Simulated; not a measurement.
ZnCdSe$_{2}$ (P3m1), axial (c/a) deformation path

These are results of DFT PBE, scalar-relativistic, plane waves, PAW, not measurements. Cutoff 420 eV, Γ-centred 9×9×6 k-points, Gaussian smearing of 0.05 eV. No spin polarisation. Energies are free energies at this smearing, counted from the undisturbed cell; pressure is positive in compression.

Reference structure (as given, not relaxed at this level; it stands at -0.3 GPa, and it needn't be the usual structure):

```xyz
4
Lattice="4.2250 0.0000 0.0000 -2.1125 3.6589 0.0000 0.0000 0.0000 6.9253" Properties=species:S:1:pos:R:3 pbc="T T T"
Zn    4.2250    0.0000    0.0009
Cd    2.1125    1.2196    3.4428
Se    2.1125    1.2196    0.7517
Se    4.2250    0.0000    4.4474
```

At fixed volume and fractional coordinates, lengths along (0.000, 0.000, 1.000) are scaled against those across it; ρ is that ratio over its starting value.

| ρ | ΔE (meV/atom) | pressure (GPa) | gap on the mesh (eV) |
| --- | --- | --- | --- |
| 0.850 | 157.4 | 2.7 | 0.87 |
| 0.920 | 39.1 | 0.5 | 0.80 |
| 1.000 | 0.0 | -0.3 | 0.66 |
| 1.100 | 36.0 | 0.3 | 0.47 |
| 1.200 | 124.6 | 1.8 | 0.22 |

Run times: 5 of the runs behind this (PBE single point; inputs of 4 atoms) took 19 to 27 s of wall time each (median 24 s), on one thread (processor not recorded). Launch command: `dft run input.yaml --threads 1 --pin off --max-ram 1228MiB --backend cpu --events-out ev --progress --plain --runs-dir out`. The program was a development build.
